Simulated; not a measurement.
Input file:

```yaml
crystal:
  lattice:
    - [0.0, 2.5472818566, 2.5472818566]
    - [2.5472818566, 0.0, 2.5472818566]
    - [2.5472818566, 2.5472818566, 0.0]
  atoms:
    - { symbol: Cd, position: [0.0, 0.0, 0.0] }
    - { symbol: O, position: [0.5, 0.5, 0.5] }
basis:
  ecutwfc: 420
kpoints:
  mp_grid: { grid: [14, 14, 14] }
hamiltonian:
  xc: pbe
scf:
  occupations: { method: gaussian, width: 0.1 }
output:
  forces: true
  stress: true
  eigenvalues: true
```

Run as
```bash
dft run input.yaml --threads 1 --pin off --max-ram 1331MiB --backend cpu --events-out ev --progress --plain --runs-dir out
```

Computed with DFT PBE, scalar-relativistic, plane waves, PAW.

Part of what the program printed, abridged:

```
Pseudopotentials: kind: paw
Pseudopotential: Cd, paw, valence charge 20, recommended cutoff 420 eV (normal)
Pseudopotential: O, paw, valence charge 6, recommended cutoff 420 eV (normal)
Functional definition: PBE
Crystal: 2 atoms, lattice volume = 33.057 Å³
Basis set: ecut = 420 eV, 645 PW (Γ), exchange–correlation on 50×50×50 points (8 copies of the dense FFT grid, shifted against one another)
Bands: 17, of which v1, the nominal top of the filled ones, is band 13 counted from 1 (12 counted from 0)
Symmetry: 48 space group operations
Space group: Fm-3m (ITA 225), of the structure as read, at distance tolerance 3.2e-5 Å
k-points: 104 of 2744
Initial density: superposition of atomic densities (neutral atoms: chi_scale 0, normalization atom), corrected by the library's trained network
Initial wavefunctions: pseudopotential atomic-orbital guess
Functional: x = pbe(κ = 0.804, μ = 0.21951497), c = pbe(β = 0.06672455)
SCF iter   1: F=—  HF=-8821.089749 eV  |F-HF|=—  |Δ(HF+E_count)|=         —  Δρ=2.06e-3  dr2=1.11e-3  ethr=1.77e-3  ⟨swp⟩=5.2  Hψ=7808  notcnv=0
SCF iter   2: F=—  HF=-8821.090291 eV  |F-HF|=—  |Δ(HF+E_count)|=   5.42e-4  Δρ=1.89e-3  dr2=1.20e-3  ethr=4.28e-6  ⟨swp⟩=2.0  Hψ=3538  notcnv=0
SCF iter   3: F=—  HF=-8821.090060 eV  |F-HF|=—  |Δ(HF+E_count)|=   2.31e-4  Δρ=2.68e-4  dr2=7.66e-6  ethr=4.28e-6  ⟨swp⟩=2.0  Hψ=2244  notcnv=0
SCF iter   4: F=—  HF=-8821.090086 eV  |F-HF|=—  |Δ(HF+E_count)|=   2.58e-5  Δρ=6.12e-5  dr2=4.37e-7  ethr=2.95e-8  ⟨swp⟩=2.0  Hψ=2706  notcnv=0
SCF iter   5: F=-8821.090088 eV  HF=-8821.090088 eV  |F-HF|=1.83e-8  |Δ(HF+E_count)|=   2.47e-6  Δρ=1.26e-5  dr2=2.88e-8  ethr=1.68e-9  ⟨swp⟩=2.0  Hψ=2646  notcnv=0
SCF iter   6: F=-8821.090088 eV  HF=-8821.090088 eV  |F-HF|=7.00e-9  |Δ(HF+E_count)|=   3.86e-8  Δρ=4.63e-6  dr2=7.83e-9  ethr=1.11e-10  ⟨swp⟩=2.0  Hψ=6220  notcnv=0
SCF 1 converged in 6 iterations: F = -8821.090088 eV  dr2 = 7.83e-9
SCF converged after 6 iterations
Free energy (F): -8821.090088 eV
Harris-Foulkes:  -8821.090088 eV  (|F-HF|=7.00e-9)
Internal energy: -8821.089115 eV  (E = F + TS)
E sigma→0 (E₀):  -8821.089602 eV
Entropy (-TS):   -0.000973 eV (-0.486 meV/atom)
Fermi energy:    8.576418 eV
--- Per-component energies (eV) ---
  E_band       = -454.279299
  E_kinetic    = 673.418893
  E_local      = -3464.972402  (includes V_loc(G=0)·N_el)
  E_nonlocal   = 83.279441
  E_hartree    = 1572.163591
  E_xc         = -247.895538
  E_vxc        = -312.181915  (∫ρ·V_xc dr)
  E_paw        = -4242.414087  (= ΣΔE_a)
  E_vpaw       = -578.150800  (= ΣTr[D̂ρ^β])
  E_aug_tail   = 0.002338  (compensation charges beyond the density's cutoff)
  E_ewald      = -3194.671352
  E_smearing   = -0.000973  (= −TS)
--- Forces (eV/Å), atoms counted from 1 ---
  atom   1  Cd     0.00000000     0.00000000     0.00000000
  atom   2  O      0.00000000     0.00000000     0.00000000
--- Stress (GPa, compression-positive) ---
      -15.519068       0.000000       0.000000
        0.000000     -15.519068       0.000000
        0.000000       0.000000     -15.519068
  P = ⅓ Tr σ = -15.5191 GPa (-155.191 kbar)
--- Band table (eV; the first three rows and the last of 104) ---
  k-point 0: bands = ["-92.0006", "-53.0799", "-53.0799", "-53.0799", "-7.4754", "1.9480", "1.9480", "1.9480", "2.1271", "2.1271", "7.6563", "7.8416", "7.8416", "7.8416", "22.6150", "23.4443", "23.4443"]
  k-point 1: bands = ["-92.0006", "-53.0801", "-53.0799", "-53.0799", "-7.4561", "1.9414", "1.9555", "1.9555", "2.1124", "2.1124", "7.0435", "7.8738", "7.8738", "8.5201", "21.5621", "22.7978", "22.7978"]
  k-point 2: bands = ["-92.0006", "-53.0808", "-53.0800", "-53.0800", "-7.4017", "1.9190", "1.9622", "1.9622", "2.0865", "2.0865", "6.4425", "7.9627", "7.9627", "9.3173", "19.8563", "21.8968", "21.8968"]
  k-point 103: bands = ["-92.0003", "-53.0833", "-53.0828", "-53.0818", "-7.0675", "1.8875", "1.9762", "2.0145", "2.3200", "2.3832", "6.3159", "6.6457", "7.0620", "12.9394", "16.2665", "16.6387", "17.7870"]
```

Self-consistency was reached.

The PBE single point behind this (2 atoms in its input) took 6.2 s of wall time on one thread (processor not recorded). The program was a development build.
